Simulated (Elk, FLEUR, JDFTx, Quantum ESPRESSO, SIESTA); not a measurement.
**BAs: 5 runs at one level of theory**

```
CELL_PARAMETERS angstrom
0.00000 2.38850 2.38850
2.38850 0.00000 2.38850
2.38850 2.38850 0.00000
ATOMIC_POSITIONS crystal
As 0.75000 0.75000 0.75000
B 0.00000 0.00000 0.00000
```

Alike in all runs: task equation of state; functional LDA; k mesh 10 × 10 × 10; occupations fermi-dirac, width 0.05 eV; no spin polarisation; no spin-orbit coupling. LDA stands for any of its common fits.

```
                                                                                   program and potentials  plane-wave cutoff (eV)         notes  equilibrium volume (Å³/atom)  bulk modulus (GPa)
SIESTA, files PseudoDojo sr-lda-0.4.1-standard, DZP (energy shift 0.003 Ry; two zetas on semicore shells)                       -  atomic basis                         13.44               135.9
                                                                               FLEUR, all-electron, FLAPW                       -             -                         13.24               147.5
                                                                    Elk, all-electron APW+lo, large basis                       -             -                         13.25               147.1
                                                                  JDFTx, PseudoDojo-SR-LDA-0.4.1-standard                    1088             -                         13.25               146.8
                                                       Quantum ESPRESSO, PseudoDojo 0.4.1 SR LDA standard                    1088             -                         13.25               146.8
```

The equilibrium volume spans 13.24 (FLEUR, all-electron, FLAPW) to 13.44 Å³/atom (SIESTA, files PseudoDojo sr-lda-0.4.1-standard, DZP (energy shift 0.003 Ry; two zetas on semicore shells)), with all-electron results at 13.24 to 13.25. The bulk modulus spans 135.9 (SIESTA, files PseudoDojo sr-lda-0.4.1-standard, DZP (energy shift 0.003 Ry; two zetas on semicore shells)) to 147.5 GPa (FLEUR, all-electron, FLAPW), with all-electron results at 147.1 to 147.5. The bulk modulus of SIESTA, files PseudoDojo sr-lda-0.4.1-standard, DZP (energy shift 0.003 Ry; two zetas on semicore shells) lies far from the others; the cause wasn't traced. Rows in atomic bases carry the error of their basis and grid, which can be large.

Differences between rows come from potentials, basis sets and numerical settings, since the functional is the same but for its coding. Runs on potential files found faulty are left out.

Wall-clock times with 2 atoms in the input: LDA equation of state in Quantum ESPRESSO, 2.9 min on one thread of Arm Neoverse V1. The times give a sense of scale. The hosts were shared, so the times are rough. The version of Quantum ESPRESSO was 7.5.
